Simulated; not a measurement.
WN₂, DFT, LDA, all-electron LAPW, scalar-relativistic, run on 1 thread of Arm Neoverse V2 on a shared host.

The geometry is COD entry 1542030, unchecked; take it as a test cell. The listed cell was then made from it by scaling, straining or moving an atom.

Command: `dft run input.yaml --threads 1 --pin off --max-ram 4096MiB --backend cpu --events-out ev --progress --plain --runs-dir out`

```yaml
crystal:
  lattice:
    - [1.4449992602, 0.8342707119, 5.5760034]
    - [-1.4449992602, 0.8342707119, 5.5760034]
    - [0.0, -1.6685414237, 5.5760034]
  atoms:
    - { symbol: W, position: [0.0, 0.0, 0.0] }
    - { symbol: "N", position: [0.177, 0.177, 0.177] }
    - { symbol: "N", position: [0.823, 0.823, 0.823] }
kpoints:
  mp_grid: { grid: [16, 16, 16] }
  band_path:
    path:
      - [0.0, 0.0, 0.0]
      - [0.5, 0.5, 0.5]
      - [0.8184096276, 0.1815903724, 0.5]
      - [0.5, -0.1815903724, 0.1815903724]
      - [0.5, 0.0, 0.0]
      - [0.0, 0.0, 0.0]
      - [0.3407951862, -0.3407951862, 0.0]
      - [0.6592048138, 0.0, 0.3407951862]
      - [0.5, 0.0, 0.5]
    npoints: 5
scf:
  occupations: { method: fermi_dirac, width: 0.08 }
hamiltonian:
  xc: lda
  pseudopotentials: { kind: all_electron, lapw: { basis_error: 0.0005 } }
output:
  forces: true
  stress: true
  eigenvalues: true
```

Question: How large is the problem that the program sets up?

Answer: 417 irreducible k-points, 907 plane waves at Γ, 36 bands.

Question: Estimate the wall time and the peak memory.

Answer: 4.5 min of wall time for 8 SCF iterations, with a peak of 2.3 GiB. Times on shared machines scatter by tens of per cent.
